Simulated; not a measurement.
# Cs2O: stress in a strained cell

Cs2O is deformed so: equal xx and yy strain of +1 %. What stress and forces result, by LAPW, PAW and all-electron datasets made for the crystal?

Computed with an electronic-structure code (DFT LDA, scalar-relativistic, unless a step's input says otherwise).

## 1. The structure to begin with

The structure is trigonal, space group R-3m (No. 166). Conventional cell: a = 4.256 Å, b = 4.256 Å, c = 18.990 Å, α = 90.00°, β = 90.00°, γ = 120.00°. Cs (site symmetry 3m) is surrounded by 3 O at 2.86 Å. O (site symmetry -3m) is surrounded by 6 Cs at 2.86 Å.

As a file:

```xyz
3
Lattice="2.1280 1.2286 6.3300 -2.1280 1.2286 6.3300 0.0000 -2.4572 6.3300" Properties=species:S:1:pos:R:3 pbc="T T T"
Cs    0.0000    0.0000    4.8614
Cs    0.0000    0.0000   14.1286
O     0.0000    0.0000    0.0000
```

Atoms are numbered in the order of the input: Cs1, Cs2, O3.

## 2. After the deformation

Space group R-3m before, R-3m after.

## 3. LAPW, all electrons

Input file input.yaml:

```yaml
crystal:
  lattice:
    - [2.1492790994, 1.2408868666, 6.33]
    - [-2.1492790994, 1.2408868666, 6.33]
    - [0.0, -2.4817737332, 6.33]
  atoms:
    - { symbol: Cs, position: [0.256, 0.256, 0.256] }
    - { symbol: Cs, position: [0.744, 0.744, 0.744] }
    - { symbol: O, position: [0.0, 0.0, 0.0] }
kpoints:
  mp_grid: { grid: [8, 8, 8] }
  band_path:
    path:
      - [0.0, 0.0, 0.0]
      - [0.5, 0.5, 0.5]
      - [0.8077141255, 0.1922858745, 0.5]
      - [0.5, -0.1922858745, 0.1922858745]
      - [0.5, 0.0, 0.0]
      - [0.0, 0.0, 0.0]
      - [0.3461429373, -0.3461429373, 0.0]
      - [0.6538570627, 0.0, 0.3461429373]
      - [0.5, 0.0, 0.5]
    npoints: 5
scf:
  occupations: { method: fermi_dirac, width: 0.03 }
hamiltonian:
  xc: lda
  pseudopotentials: { kind: all_electron, lapw: { basis_error: 0.001 } }
output:
  forces: true
  stress: true
  eigenvalues: true
```

Started as:

```bash
dft run input.yaml --threads 1 --pin off --max-ram 4096MiB --backend cpu --events-out ev --progress --plain --runs-dir out
```

The log of the run, cut to the lines that bear on the results:

```text
LAPW: plane waves up to 6.782 Å⁻¹, error target 1.0e-3 eV per atom; small_component_spin mean_spin; O in spheres of 1.356 Å, 6 of its electrons in bands, Dirac shells []; Cs in spheres of 1.528 Å, 27 of its electrons in bands, Dirac shells []
[...]
Pseudopotentials: kind: all_electron
Pseudopotential: Cs, LAPW, valence charge 27, Koelling and Harmon's equation, gaussian nucleus
Pseudopotential: O, LAPW, valence charge 6, Koelling and Harmon's equation, gaussian nucleus
Functional definition: SPW92
[...]
Crystal: 3 atoms, lattice volume = 101.293 Å³
Basis set: ecut = 175.24783635163865 eV, 535 PW (Γ), FFT grids on a1−a3, a2−a3, a3, exchange–correlation at level 2
Bands: 36, of which v1, the nominal top of the filled ones, is band 30 counted from 1 (29 counted from 0)
Symmetry: 12 space group operations
Space group: R-3m (ITA 166), of the structure as read, at distance tolerance 4.7e-5 Å
k-points: 65 of 512
[...]
SCF iter   1: F=—  HF=-425482.350017 eV  |F-HF|=—  |Δ(HF+E_count)|=         —  Δρ=4.84e-2  dr2=8.16e0  ethr=1.36e-2  ⟨swp⟩=2.0  Hψ=15533  notcnv=0
[...]
the basis was enlarged: its passes take 471.5 KiB over the memory plan, 1 of 1 planned eigensolver slots
[...]
SCF iter  10: F=-425476.739346 eV  HF=-425476.739346 eV  |F-HF|=3.61e-9  |Δ(HF+E_count)|=   1.95e-7  Δρ=8.67e-7  dr2=2.42e-9  ethr=7.83e-10  ⟨swp⟩=3.0  Hψ=7844  notcnv=0
[...]
NSCF: frozen V_eff on 41 k-points
SCF converged after 10 iterations
Free energy (F): -425476.739346 eV
[...]
E sigma→0 (E₀):  -425476.739346 eV
Fermi energy:    8.654900 eV
[...]
--- Forces (eV/Å), atoms counted from 1 ---
  atom   1  Cs     0.00000000     0.00000000     0.30958118
  atom   2  Cs     0.00000000    -0.00000000    -0.30958118
  atom   3  O     -0.00000000     0.00000000     0.00000000
[...]
--- Stress (GPa, compression-positive) ---
       -2.798697       0.000000       0.000000
        0.000000      -2.798697       0.000000
        0.000000       0.000000      -1.866183
  P = ⅓ Tr σ = -2.4879 GPa (-24.879 kbar)
--- Band table (eV; the first three rows and the last of 65) ---
[...]
```

It took 47 s on 1 thread of Arm Neoverse V1, shared host; peak memory 0.43 GiB.

Read from it: pressure -2.49 GPa; gap 0.89 eV, indirect from L to Γ; largest force 0.310 eV/Å.

## 4. Frozen-core PAW

Input file input.yaml:

```yaml
crystal:
  lattice:
    - [2.1492790994, 1.2408868666, 6.33]
    - [-2.1492790994, 1.2408868666, 6.33]
    - [0.0, -2.4817737332, 6.33]
  atoms:
    - { symbol: Cs, position: [0.256, 0.256, 0.256] }
    - { symbol: Cs, position: [0.744, 0.744, 0.744] }
    - { symbol: O, position: [0.0, 0.0, 0.0] }
kpoints:
  mp_grid: { grid: [8, 8, 8] }
scf:
  occupations: { method: fermi_dirac, width: 0.03 }
hamiltonian:
  xc: lda
  pseudopotentials: { kind: paw }
output:
  forces: true
  stress: true
  eigenvalues: true
  efg: { contact_densities: true }
```

Started as:

```bash
dft run input.yaml --threads 1 --pin off --max-ram 4096MiB --backend cpu --events-out ev --progress --plain --runs-dir out
```

The log of the run:

```text
basis.fft_grid_basis auto: the FFT boxes are laid along the combinations [[1, 0, -1], [0, 1, -1], [0, 0, 1]] of the cell's own vectors, 4.299, 4.299 and 6.799 Å long. The dense box has 30×30×48 points. Along the cell's own vectors, as sized, it would have 48×48×48, 2.56 times as many. Of the 12 symmetry operations that the crystal satisfies within crystal.symmetry.tolerance (time reversal apart; of a slab, those that keep its plane) the dense box along the cell's own vectors carries 12, and the one as laid loses 8 of those. basis.fft_grid_basis: typed keeps the cell's own vectors: state it where this run's energies or levels are differenced outside the engine with another run's, or held beside a run that keeps those vectors.
Cs: output.efg is read without spin–orbit coupling, which moves field gradients at and beside such atoms by some per cent and up to a factor of two; PAW files take it under magnetization.noncollinear and magnetization.spin_orbit
Engine: dft
Pseudopotentials: kind: paw
Pseudopotential: Cs, paw, valence charge 9, recommended cutoff 420 eV (normal)
Pseudopotential: O, paw, valence charge 6, recommended cutoff 420 eV (normal)
[... 1 set-up line as earlier in the session ...]
  exchange = slater_x
  correlation = pw_c
Crystal: 3 atoms, lattice volume = 101.293 Å³
Basis set: ecut = 420 eV, 1965 PW (Γ), FFT grids on a1−a3, a2−a3, a3
Bands: 16, of which v1, the nominal top of the filled ones, is band 12 counted from 1 (11 counted from 0)
[... 2 set-up lines as earlier in the session ...]
k-points: 65 of 512
Non-local potential: Cs, projectors of the file, l = 0: 3, l = 1: 2, l = 2: 2, l = 3: 2
Non-local potential: O, projectors of the file, l = 0: 2, l = 1: 2, l = 2: 1
PAW form: soft (Blöchl's): semilocal exchange-correlation on the pseudo side does not see the compensation charge
PAW frozen core: Cs, regenerated for the run's functional, and the local potential with it (the file was generated under x = pbe(κ = 0.804, μ = 0.2195149727645171), c = pbe(β = 0.06672455060314922))
PAW frozen core: O, regenerated for the run's functional, and the local potential with it (the file was generated under x = pbe(κ = 0.804, μ = 0.2195149727645171), c = pbe(β = 0.06672455060314922))
PAW one-centre angular grid: Cs, 194 points (default); XC on 64 Gauss nodes
PAW one-centre angular grid: O, 110 points (default); XC on 64 Gauss nodes
Initial density: superposition of atomic densities (neutral atoms: chi_scale 0, normalization atom), corrected by the library's trained network
Initial wavefunctions: pseudopotential atomic-orbital guess
Functional: x = slater, c = lda
SCF iter   1: F=—  HF=-11565.862076 eV  |F-HF|=—  |Δ(HF+E_count)|=         —  Δρ=1.55e-2  dr2=3.29e-1  ethr=1.77e-3  ⟨swp⟩=7.6  Hψ=6498  notcnv=0
preconditioner: auto → Resta (q_TF=auto, 2.146 Å⁻¹)  ε∞=3.8  [insulator: Δε(μ)=0.517 eV  Ē_g=9.842 eV  σ=0.030 eV  W_gap=1.00  n_scr=22 (ndim 8)  ℏωp=16.5 eV  f_vac=0.051  D(μ)=0.00/eV (n_scr^D=0)  ε∞_Penn≈3.8]
SCF iter   2: F=—  HF=-11565.849797 eV  |F-HF|=—  |Δ(HF+E_count)|=   1.23e-2  Δρ=1.58e-2  dr2=2.27e-1  ethr=1.37e-3  ⟨swp⟩=2.0  Hψ=2450  notcnv=0
SCF iter   3: F=—  HF=-11565.810066 eV  |F-HF|=—  |Δ(HF+E_count)|=   3.97e-2  Δρ=2.05e-3  dr2=3.50e-3  ethr=9.44e-4  ⟨swp⟩=2.0  Hψ=1466  notcnv=0
SCF iter   4: F=—  HF=-11565.809372 eV  |F-HF|=—  |Δ(HF+E_count)|=   6.94e-4  Δρ=7.09e-4  dr2=7.12e-4  ethr=1.46e-5  ⟨swp⟩=2.0  Hψ=2394  notcnv=0
SCF iter   5: F=—  HF=-11565.809295 eV  |F-HF|=—  |Δ(HF+E_count)|=   7.69e-5  Δρ=1.60e-4  dr2=3.18e-5  ethr=2.97e-6  ⟨swp⟩=2.0  Hψ=1230  notcnv=0
SCF iter   6: F=—  HF=-11565.809305 eV  |F-HF|=—  |Δ(HF+E_count)|=   9.84e-6  Δρ=2.99e-5  dr2=1.55e-6  ethr=1.33e-7  ⟨swp⟩=2.0  Hψ=1695  notcnv=0
SCF iter   7: F=—  HF=-11565.809306 eV  |F-HF|=—  |Δ(HF+E_count)|=   5.30e-7  Δρ=1.08e-5  dr2=1.73e-7  ethr=6.44e-9  ⟨swp⟩=2.5  Hψ=1683  notcnv=0
SCF iter   8: F=-11565.809306 eV  HF=-11565.809306 eV  |F-HF|=6.64e-10  |Δ(HF+E_count)|=   1.29e-8  Δρ=1.45e-6  dr2=3.50e-9  ethr=4.17e-10  ⟨swp⟩=4.2  Hψ=3810  notcnv=0
SCF 1 converged in 8 iterations: F = -11565.809306 eV  dr2 = 3.50e-9
SCF converged after 8 iterations
Free energy (F): -11565.809306 eV
Harris-Foulkes:  -11565.809306 eV  (|F-HF|=6.64e-10)
Internal energy: -11565.809306 eV  (E = F + TS)
E sigma→0 (E₀):  -11565.809306 eV
Fermi energy:    6.175468 eV
--- Per-component energies (eV) ---
  E_band       = -78.115781
  E_kinetic    = 458.981644
  E_local      = -965.897164  (includes V_loc(G=0)·N_el)
  E_nonlocal   = 115.398969
  E_hartree    = 372.114119
  E_xc         = -419.769014
  E_vxc        = -348.702887  (∫ρ·V_xc dr)
  E_paw        = -9952.114355  (= ΣΔE_a)
  E_vpaw       = -82.126632  (= ΣTr[D̂ρ^β])
  E_aug_tail   = 0.002397  (compensation charges beyond the density's cutoff)
  E_ewald      = -1175.163934
  E_core_change = 0.638034  (= ΣΔE_core)
  E_smearing   = -0.000000  (= −TS)
  E_closure    = 0.000000  (closes the sum)
  Σ components = -11565.809306   (vs F -11565.809306, Δ=0.00e0)
--- Forces (eV/Å), atoms counted from 1 ---
  atom   1  Cs    -0.00000000     0.00000000     0.31113648
  atom   2  Cs    -0.00000000    -0.00000000    -0.31113648
  atom   3  O      0.00000000     0.00000000     0.00000000
  max |Σ_I F_I| component: 1.11e-16 eV/Å
--- Stress (GPa, compression-positive) ---
       -2.805879       0.000000       0.000000
        0.000000      -2.805879       0.000000
        0.000000       0.000000      -1.876735
  P = ⅓ Tr σ = -2.4962 GPa (-24.962 kbar)
--- PAW observables at the nuclei: V_zz in 10²¹ V/m², potentials from the cell's mean, atoms counted from 1 ---
  atom   1  Cs V_zz =    +7.824989   η = 0.0000   by run symmetry: allowed
            electrostatic potential = -9375.305692 V   contact ρ = 1893260.756259 e/Å³
  atom   2  Cs V_zz =    +7.824989   η = 0.0000   by run symmetry: allowed
            electrostatic potential = -9375.305692 V   contact ρ = 1893260.756259 e/Å³
  atom   3  O  V_zz =    +0.274704   η = 0.0000   by run symmetry: allowed
            electrostatic potential = -624.502977 V   contact ρ = 2127.038833 e/Å³
--- Band table (eV; the first three rows and the last of 65) ---
  k-point 0: bands = ["-15.9078", "-15.5674", "-8.6465", "-3.1972", "-2.2000", "-2.2000", "-1.9387", "-1.9387", "-1.7762", "4.7390", "5.0810", "5.0810", "6.5740", "9.1709", "10.3232", "10.3232"]
  k-point 1: bands = ["-15.8793", "-15.5650", "-8.6647", "-3.1901", "-2.3616", "-2.2395", "-2.0090", "-1.9747", "-1.8251", "4.8782", "5.0265", "5.1436", "7.0350", "9.2016", "10.0387", "10.4514"]
  k-point 2: bands = ["-15.8045", "-15.5639", "-8.7137", "-3.1320", "-2.6695", "-2.3305", "-2.2314", "-2.0610", "-1.9820", "4.9859", "5.2830", "5.3129", "7.7297", "9.3515", "9.6388", "10.2693"]
  k-point 64: bands = ["-15.8128", "-15.6718", "-8.6328", "-2.6220", "-2.4776", "-2.0990", "-2.0990", "-2.0485", "-2.0485", "4.7022", "5.1070", "5.1070", "8.0355", "8.6267", "10.0719", "10.8351"]
```

Wall time 9.4 s (1 thread of Arm Neoverse V1, shared host); peak memory 0.43 GiB.

Result: pressure -2.50 GPa; gap on the k mesh 0.89 eV; largest force 0.311 eV/Å; Vzz Cs1 7.82 (η = 0.00), O3 0.27 (η = 0.00) (10²¹ V/m²).

## 5. All-electron PAW on datasets made for the crystal

input.yaml, as its differences from that of step 4:

```diff
@@ -15,3 +15,3 @@
   xc: lda
-  pseudopotentials: { kind: paw }
+  pseudopotentials: { kind: all_electron, datasets: crystal }
 output:
```

Started as:

```bash
dft run input.yaml --threads 1 --pin off --max-ram 4096MiB --backend cpu --events-out ev --progress --plain --runs-dir out
```

The log of the run:

```text
basis.fft_grid_basis auto: the FFT boxes are laid along the combinations [[1, 0, -1], [0, 1, -1], [0, 0, 1]] of the cell's own vectors, 4.299, 4.299 and 6.799 Å long. The dense box has 24×24×36 points. Along the cell's own vectors, as sized, it would have 36×36×36, 2.25 times as many. Of the 12 symmetry operations that the crystal satisfies within crystal.symmetry.tolerance (time reversal apart; of a slab, those that keep its plane) the dense box along the cell's own vectors carries 12, and the one as laid loses 8 of those. basis.fft_grid_basis: typed keeps the cell's own vectors: state it where this run's energies or levels are differenced outside the engine with another run's, or held beside a run that keeps those vectors.
hamiltonian.pseudopotentials.datasets: crystal makes datasets for this crystal and solves the spheres of its atoms anew in each pass: cutoff 220.0 eV, the density's 880.0 eV; for an error of 0.50 meV an atom under PBE, 1.5 meV for the cell; an energy difference from a run of another recipe may be off by several times the error for the cell, under r2SCAN by more, where some 0.1 meV an atom stays at smaller errors; O in spheres of 1.376 Å, 6 of its electrons in bands; Cs in spheres of 1.376 Å, 9 of its electrons in bands
Cs: output.efg is read without spin–orbit coupling, which moves field gradients at and beside such atoms by some per cent and up to a factor of two; PAW files take it under magnetization.noncollinear and magnetization.spin_orbit
[... 2 set-up lines as earlier in the session ...]
Pseudopotential: Cs, paw, valence charge 9, recommended cutoff 220 eV (normal), Koelling and Harmon's equation, gaussian nucleus
Pseudopotential: O, paw, valence charge 6, recommended cutoff 220 eV (normal), Koelling and Harmon's equation, gaussian nucleus
[... 3 set-up lines as earlier in the session ...]
Crystal: 3 atoms, lattice volume = 101.293 Å³
Basis set: ecut = 220 eV, 741 PW (Γ), FFT grids on a1−a3, a2−a3, a3
Bands: 16, of which v1, the nominal top of the filled ones, is band 12 counted from 1 (11 counted from 0)
[... 2 set-up lines as earlier in the session ...]
k-points: 65 of 512
Non-local potential: Cs, projectors of the file, l = 0: 2, l = 1: 1, l = 2: 2, l = 3: 2
Non-local potential: O, projectors of the file, l = 0: 2, l = 1: 2
[... 1 set-up line as earlier in the session ...]
PAW one-centre angular grid: Cs, 194 points (default); XC on its mesh's 1853 points in the sphere
PAW one-centre angular grid: O, 110 points (default); XC on its mesh's 2051 points in the sphere
Initial density: superposition of atomic densities (neutral atoms: chi_scale 0, normalization atom)
[... 2 set-up lines as earlier in the session ...]
iter 1 solved again at ethr=7.25e-2 eV; its pass at ethr=1.00e-1 eV (dr2=1.74e1 eV) is discarded
SCF iter   1: F=—  HF=-425482.342984 eV  |F-HF|=—  |Δ(HF+E_count)|=         —  Δρ=9.48e-2  dr2=1.81e1  ethr=7.25e-2  ⟨swp⟩=2.2  Hψ=5509  notcnv=0
preconditioner: auto → Resta (q_TF=auto, 2.146 Å⁻¹)  ε∞=2.6  [insulator: Δε(μ)=6.030 eV  Ē_g=14.078 eV  σ=0.030 eV  W_gap=1.00  n_scr=22 (ndim 8)  ℏωp=18.1 eV  f_vac=0.000  D(μ)=0.00/eV (n_scr^D=0)  ε∞_Penn≈2.6]
SCF iter   2: F=—  HF=-425478.467298 eV  |F-HF|=—  |Δ(HF+E_count)|=    3.88e0  Δρ=6.48e-2  dr2=3.63e0  ethr=7.25e-2  ⟨swp⟩=4.0  Hψ=2727  notcnv=0  defer=3
SCF iter   3: F=—  HF=-425477.228387 eV  |F-HF|=—  |Δ(HF+E_count)|=    1.24e0  Δρ=2.35e-2  dr2=1.74e0  ethr=1.51e-2  ⟨swp⟩=4.0  Hψ=2616  notcnv=0  defer=1
SCF iter   4: F=—  HF=-425477.349953 eV  |F-HF|=—  |Δ(HF+E_count)|=   1.22e-1  Δρ=5.22e-2  dr2=4.96e0  ethr=7.26e-3  ⟨swp⟩=4.5  Hψ=2969  notcnv=0  defer=6  recentre
SCF iter   5: F=—  HF=-425476.783054 eV  |F-HF|=—  |Δ(HF+E_count)|=   5.67e-1  Δρ=7.48e-3  dr2=1.94e-1  ethr=7.26e-3  ⟨swp⟩=4.0  Hψ=2708  notcnv=0  defer=1
iter 6 solved again at ethr=2.67e-5 eV; its pass at ethr=8.07e-4 eV (dr2=6.40e-3 eV) is discarded
SCF iter   6: F=—  HF=-425476.741796 eV  |F-HF|=—  |Δ(HF+E_count)|=   4.13e-2  Δρ=2.37e-3  dr2=6.71e-3  ethr=2.67e-5  ⟨swp⟩=3.3  Hψ=5076  notcnv=0  defer=16
SCF iter   7: F=—  HF=-425476.740205 eV  |F-HF|=—  |Δ(HF+E_count)|=   1.59e-3  Δρ=3.18e-4  dr2=1.45e-4  ethr=2.67e-5  ⟨swp⟩=3.1  Hψ=2197  notcnv=0  defer=6
SCF iter   8: F=—  HF=-425476.740239 eV  |F-HF|=—  |Δ(HF+E_count)|=   3.45e-5  Δρ=1.36e-4  dr2=2.57e-5  ethr=6.02e-7  ⟨swp⟩=4.1  Hψ=2680  notcnv=0  defer=6
SCF iter   9: F=—  HF=-425476.740254 eV  |F-HF|=—  |Δ(HF+E_count)|=   1.44e-5  Δρ=1.69e-4  dr2=5.62e-5  ethr=1.07e-7  ⟨swp⟩=3.0  Hψ=1984  notcnv=0  defer=3
SCF iter  10: F=—  HF=-425476.740249 eV  |F-HF|=—  |Δ(HF+E_count)|=   5.14e-6  Δρ=1.03e-4  dr2=2.40e-5  ethr=1.07e-7  ⟨swp⟩=2.2  Hψ=1844  notcnv=0  defer=2
SCF iter  11: F=—  HF=-425476.740245 eV  |F-HF|=—  |Δ(HF+E_count)|=   3.67e-6  Δρ=8.67e-6  dr2=2.56e-7  ethr=9.99e-8  ⟨swp⟩=3.0  Hψ=2002  notcnv=0  defer=2
SCF iter  12: F=-425476.740245 eV  HF=-425476.740245 eV  |F-HF|=4.83e-9  |Δ(HF+E_count)|=   5.49e-8  Δρ=3.12e-6  dr2=9.08e-9  ethr=1.07e-9  ⟨swp⟩=4.0  Hψ=2542  notcnv=0  defer=1
SCF 1 converged in 12 iterations: F = -425476.740245 eV  dr2 = 9.08e-9
  Residual-converged pass: ⟨swp⟩=4.1  Hψ=3250  notcnv=0  max |occ|·‖R‖ = 6.3e-6 eV (tolerance 6.5e-6 eV)  dr2=9.98e-9  dr2_onsite=6.65e-9  max |Δocc| = 1.4e-11
SCF converged after 12 iterations
Free energy (F): -425476.740245 eV
Harris-Foulkes:  -425476.740245 eV  (|F-HF|=4.83e-9)
Internal energy: -425476.740245 eV  (E = F + TS)
E sigma→0 (E₀):  -425476.740245 eV
Past the cutoff: the bands carry plane waves up to 1.75 times it, of which those up to 1.5 times it add -0.000281 eV an atom, each by itself; the spheres take 0.000107 eV an atom off the energy for waves past 1.75 times it
By the cutoff:   a pressure is off by up to 0.005 GPa (1.2 times the spheres' own share and the shells' term, over an atom's volume, and 0.004 GPa: a bound that held against runs at twice the plane waves)
Past the cutoffs: a stress includes 0.0003 GPa for waves and charges beyond them, in addition to the slope of what the spheres take
In the spheres:  the bands' charges fall short by 1.3e-6 e at most (sound up to 1e-3)
Fermi energy:    8.654913 eV
--- Per-component energies (eV) ---
  The terms above E_closure are by the made datasets' own strengths, without shells solved beside the bands.
--- Forces (eV/Å), atoms counted from 1 ---
  atom   1  Cs     0.00000000    -0.00000000     0.30936687
  atom   2  Cs     0.00000000     0.00000000    -0.30936687
  atom   3  O     -0.00000000    -0.00000000    -0.00000000
  max |Σ_I F_I| component: 5.55e-17 eV/Å
--- Stress (GPa, compression-positive) ---
       -2.801377       0.000000       0.000000
        0.000000      -2.801377       0.000000
        0.000000       0.000000      -1.868716
  P = ⅓ Tr σ = -2.4905 GPa (-24.905 kbar)
--- PAW observables at the nuclei: V_zz in 10²¹ V/m², potentials from the cell's mean, atoms counted from 1 ---
  atom   1  Cs V_zz =    +7.935504   η = 0.0000   by run symmetry: allowed
            electrostatic potential = -9370.378327 V   contact ρ = 1892915.548368 e/Å³
  atom   2  Cs V_zz =    +7.935504   η = 0.0000   by run symmetry: allowed
            electrostatic potential = -9370.378327 V   contact ρ = 1892915.548368 e/Å³
  atom   3  O  V_zz =    +0.273941   η = 0.0000   by run symmetry: allowed
            electrostatic potential = -622.511088 V   contact ρ = 2127.558116 e/Å³
--- Band table (eV; the first three rows and the last of 65) ---
  k-point 0: bands = ["-13.4267", "-13.0858", "-6.1677", "-0.7187", "0.2778", "0.2778", "0.5394", "0.5394", "0.7027", "7.2162", "7.5579", "7.5579", "9.0549", "11.6506"]
  k-point 1: bands = ["-13.3981", "-13.0834", "-6.1860", "-0.7117", "0.1161", "0.2383", "0.4692", "0.5034", "0.6539", "7.3555", "7.5038", "7.6207", "9.5158", "11.6810"]
  k-point 2: bands = ["-13.3232", "-13.0824", "-6.2351", "-0.6534", "-0.1917", "0.1472", "0.2469", "0.4172", "0.4970", "7.4629", "7.7603", "7.7906", "10.2103", "11.8301"]
  k-point 64: bands = ["-13.3317", "-13.1901", "-6.1540", "-0.1437", "0.0014", "0.3788", "0.3788", "0.4297", "0.4297", "7.1800", "7.5841", "7.5841", "10.5173", "11.1054"]
```

It took 18 s on 1 thread of Arm Neoverse V1, shared host; peak memory 0.6 GiB.

This run gives: pressure -2.49 GPa; gap on the k mesh 0.89 eV; largest force 0.309 eV/Å; Vzz Cs1 7.94 (η = 0.00), O3 0.27 (η = 0.00) (10²¹ V/m²).

## 6. Side by side

Stress (GPa, compression positive):

```tsv
method	xx	yy	zz	yz	xz	xy
LAPW	-2.80	-2.80	-1.87	0.00	0.00	0.00
PAW	-2.81	-2.81	-1.88	0.00	0.00	0.00
crystal datasets	-2.80	-2.80	-1.87	0.00	0.00	0.00
```

Forces (eV/Å):

```tsv
atom	LAPW x	LAPW y	LAPW z	PAW x	PAW y	PAW z	crystal datasets x	crystal datasets y	crystal datasets z
Cs1	0.000	0.000	0.310	0.000	0.000	0.311	0.000	0.000	0.309
Cs2	0.000	0.000	-0.310	0.000	0.000	-0.311	0.000	0.000	-0.309
O3	0.000	0.000	0.000	0.000	0.000	0.000	0.000	0.000	0.000
```

| method | pressure (GPa) | gap on the k mesh (eV) | largest force (eV/Å) | Vzz Cs1 (10²¹ V/m²) | Vzz O3 (10²¹ V/m²) | SCF cycles, by the record's count |
| --- | --- | --- | --- | --- | --- | --- |
| LAPW | -2.49 | 0.89 | 0.310 | – | – | 10 |
| PAW | -2.50 | 0.89 | 0.311 | 7.82 | 0.27 | 8 |
| crystal datasets | -2.49 | 0.89 | 0.309 | 7.94 | 0.27 | 12 |

## 7. Summary of results

```
                                 quantity                                              value
                                 pressure  LAPW -2.49, PAW -2.50, crystal datasets -2.49 GPa
largest shear or deviatoric stress (LAPW)                                           0.62 GPa
```

The largest part of the stress beyond the pressure is 0.62 GPa in size, in the zz component; the atoms are carried along and not relaxed. No run of the undeformed cell stands beside it, so pressure and stress hold what the given cell had before the change, as far as its symmetry allows. PAW: stress within 0.02 GPa of LAPW, forces within 2 meV/Å. Crystal datasets: stress within 0.01 GPa of LAPW, forces within 1 meV/Å. Spin-orbit coupling is left out, though the cell holds Cs; in elements this heavy it can shift bands and gaps by tenths of an eV.
